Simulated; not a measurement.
Energy ranking of TiGa3 structures

Theory: DFT r2SCAN, scalar-relativistic, plane waves, PAW. All cells share a 500 eV cutoff and Γ-centred k meshes spaced at most 0.3 Å⁻¹ (0.19 for metals, 2π included).

All energies are static (0 K, no zero-point motion). Only the structures computed here compete, so a lower one can exist. For metals, differences of a few meV/atom aren't resolved. No run is spin-polarised.

```tsv
#	started from	space group	atoms	V (Å³/atom)	ΔE (meV/atom)	gap on mesh (eV)
1	database cell	I4/mmm (No. 139)	4	15.4	0	0.00
2	BiF3 (D0_3) type	Fm-3m (No. 225)	4	16.7	550	0.00
```

The lowest structure: Space group I4/mmm (No. 139), tetragonal, a = 3.761 Å, c = 8.736 Å. Ti is coordinated by 4 Ga at 2.66 Å and 8 Ga at 2.88 Å; Ga on Wyckoff site b (1 atom of the primitive cell) is coordinated by 4 Ti at 2.66 Å and 8 Ga at 2.88 Å; Ga on Wyckoff site d (2 atoms of the primitive cell) is coordinated by 4 Ga at 2.66 Å, 4 Ga at 2.88 Å and 4 Ti at 2.88 Å. Its energy against the elements is -0.40 eV/atom. The zero of energy is the lowest elemental structures computed at the same level; no fitted shifts are applied.

```
Ti Ga
1.0
    -1.88038    1.88038    4.36796
     1.88038   -1.88038    4.36796
     1.88038    1.88038   -4.36796
Ti Ga
1 3
Direct
  0.00000 0.00000 0.00000
  0.50000 0.50000 0.00000
  0.75000 0.25000 0.50000
  0.25000 0.75000 0.50000
```

The second: Space group Fm-3m (No. 225), cubic, a = 6.438 Å. Ti has 8 Ga at 2.79 Å and 6 Ga at 3.22 Å; around Ga on Wyckoff site b (1 atom of the primitive cell) lie 8 Ga at 2.79 Å and 6 Ti at 3.22 Å; Ga on Wyckoff site c (2 atoms of the primitive cell) has 4 Ga at 2.79 Å, 4 Ti at 2.79 Å and 6 Ga at 3.22 Å.

Run times: 7 of the runs behind this (inputs of 2 to 4 atoms) needed 15 s to 7.7 min of wall time each (median 72 s), on 1 to 4 threads of various Arm Neoverse and Intel Xeon processors (where recorded). Some hosts were shared, and the program was a development build.
